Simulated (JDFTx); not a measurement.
Write the native input for JDFTx 1.7.0 (patched build) that does the following.

| Quantity | Value |
| --- | --- |
| Task | single point |
| Functional | PBE |
| Potentials or basis | unnamed-code-NC-SR-PBE (Th) + PseudoDojo-SR-PBE-0.5-standard (S) |
| Cutoff | 952 eV |
| Density cutoff | 7619 eV |
| k mesh | 8 × 8 × 8 |
| Occupations | fermi-dirac, width 0.05 eV |
| Spin | no spin polarisation |
| Bands | 21 |
| Density cutoff over wavefunction cutoff | 8 |
| Max SCF steps | 100 |
| SCF threshold on the energy | 1e-09 Ha |
| Solver of the electrons | scf |
| Further solve for the empty bands | yes |

The system is ThS.

```
CELL_PARAMETERS angstrom
0.00000 2.84100 2.84100
2.84100 0.00000 2.84100
2.84100 2.84100 0.00000
ATOMIC_POSITIONS crystal
Th 0.99362 0.00872 0.98367
S 0.51291 0.49464 0.49532
```

The cell isn't the ideal one: atoms moved at random, drawn with an rms of 0.05 Å.

The input as run:

ThS.in

```
lattice \
    0.0000000000     5.3687119201     5.3687119201 \
    5.3687119201     0.0000000000     5.3687119201 \
    5.3687119201     5.3687119201     0.0000000000
coords-type Lattice
ion Th    -0.0063780000     0.0087200000    -0.0163260000 1
ion S      0.5129100000     0.4946400000     0.4953240000 1

ion-species pseudo/Th.upf
ion-species pseudo/S.upf
elec-cutoff 35 280
elec-ex-corr gga-PBE
kpoint-folding 8 8 8
elec-smearing Fermi 0.0018374661
elec-n-bands 21
electronic-SCF nIterations 100 energyDiffThreshold 1e-09
electronic-minimize nIterations 30 energyDiffThreshold 1e-7
converge-empty-states yes
forces-output-coords Cartesian

dump-name run.$VAR
dump End Ecomponents EigStats BandEigs Kpoints Forces Stress ElecDensity Dtot KEdensity
```

Potentials or basis: unnamed-code-NC-SR-PBE (Th) + PseudoDojo-SR-PBE-0.5-standard (S).

Command:

```console
$ jdftx -c 1 -i ThS.in -o ThS.out
```

Results of the run:

The pressure is 2.8 GPa and the largest force is 0.768 eV/Å. The band gap on the k mesh is none (metal or under the smearing width).

Caveat: the empty levels aren't tightly converged; spin-orbit coupling is left out, which moves the levels of the heavy elements.

Wall time 18 min on 1 thread of Intel(R) Xeon(R) 6975P-C (Granite Rapids), on a shared host, peak memory 0.94 GiB.
